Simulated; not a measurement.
**Is this CoBr₂ result the lowest state?**

The cell (6 atoms) is CoBr₂ as an experimental structure (space group P-3m1, primitive cell doubled). Sizeable forces remain on the atoms, so the positions aren't those of the computed minimum. Source: COD entry 9016149; the sample's temperature and pressure aren't taken into account, and it need not be the stable phase.

Method: DFT, PBE, PAW, plane waves, scalar-relativistic.

```yaml
crystal:
  lattice:
    - [3.72799883, 0.0, 0.0]
    - [-3.72799883, 6.45708338, 0.0]
    - [0.0, 0.0, 6.169]
  atoms:
    - { symbol: Co, position: [0.0, 0.0, 0.0] }
    - { symbol: Co, position: [0.0, 0.5, 0.0], spin: 3.0 }
    - { symbol: Br, position: [0.33333333, 0.33333333, 0.25] }
    - { symbol: Br, position: [0.33333333, 0.83333333, 0.25] }
    - { symbol: Br, position: [0.66666667, 0.16666667, 0.75] }
    - { symbol: Br, position: [0.66666667, 0.66666667, 0.75] }
magnetization:
  spin_polarized: true
hamiltonian:
  xc: pbe
  pseudopotentials: { kind: paw }
basis:
  ecutwfc: 420
kpoints:
  mp_grid: { grid: [6, 3, 3] }
scf:
  occupations: { method: fermi_dirac, width: 0.03 }
  lower_state_search: "off"
output:
  forces: true
  stress: true
```

Wall time and machine: 73 s on 2 threads of x86-64 server CPU, with other jobs on the host, peak memory 0.84 GiB.

The end of the output:

```
SCF converged after 49 iterations
Magnetization: 0.0000 μB (31.0000 up, 31.0000 down)
Absolute magnetization: 5.5451 μB (∫|ρ↑−ρ↓|, with the PAW one-centre terms)
Spin contamination: 2.9573 ħ² per cell (⟨S²⟩ above its minimum at these occupations)
Per-site moments (μB) at R_I (Å): [(-2.4745, 1.0922), (2.4745, 1.0922), (0.0535, 1.0922), (-0.0535, 1.0922), (-0.0535, 1.0922), (0.0535, 1.0922)]
Free energy (F): -21386.589834 eV
Harris-Foulkes:  -21386.589834 eV  (|F-HF|=3.77e-9)
Internal energy: -21386.589549 eV  (E = F + TS)
E sigma→0 (E₀):  -21386.589691 eV
Entropy (-TS):   -0.000286 eV (-0.048 meV/atom)
Fermi energy:    5.470685 eV
--- Forces (eV/Å), atoms counted from 1 ---
  atom   1  Co     0.00000000     0.00000000     0.00000000
  atom   2  Co    -0.00000000     0.00000000     0.00000000
  atom   3  Br     0.00000000     0.01329268    -0.82113239
  atom   4  Br     0.00000000     0.01328452    -0.82114326
  atom   5  Br    -0.00000000    -0.01328452     0.82114326
  atom   6  Br    -0.00000000    -0.01329268     0.82113239
--- Stress (GPa, compression-positive) ---
       -1.298340       0.000000      -0.000000
        0.000000      -0.764819       0.101210
       -0.000000       0.101160      -3.248048
  P = ⅓ Tr σ = -1.7704 GPa (-17.704 kbar)
```

A semilocal functional without U tends to delocalise d and f electrons, and can give a metal where the real compound is an insulator. Gaps of semilocal functionals run low against measured ones.

Site moments are taken inside atomic spheres and don't add up to the total.

**Question.** Has the SCF ended in the lowest solution? If not, by how much is it too high?

**Answer.** No. A state 3.8 meV/atom (0.023 eV per cell) lower exists in this cell: ferromagnetic, site moments Co1 2.50, Co2 2.50 μB, total 6.00 μB per cell, a gap of 0.31 eV on the k-mesh. It was reached from: parallel moments, default search for lower states [Co1 3.00, Co2 3.00 μB]; spin on, no moments given (the program may seed its own), plain SCF. The wrong state matters: forces differ by up to 0.02 eV/Å (largest force 0.80 there, 0.82 eV/Å here). Signs that this run gave and the runs to the lower state didn't: a notice that the order of the start wasn't kept. States within about 5 meV/atom are too close for this mesh, smearing and search to settle their order. This multiple of the primitive cell fits some opposed orders; other multiples fit others. “Lowest” means lowest among the runs made in this cell.
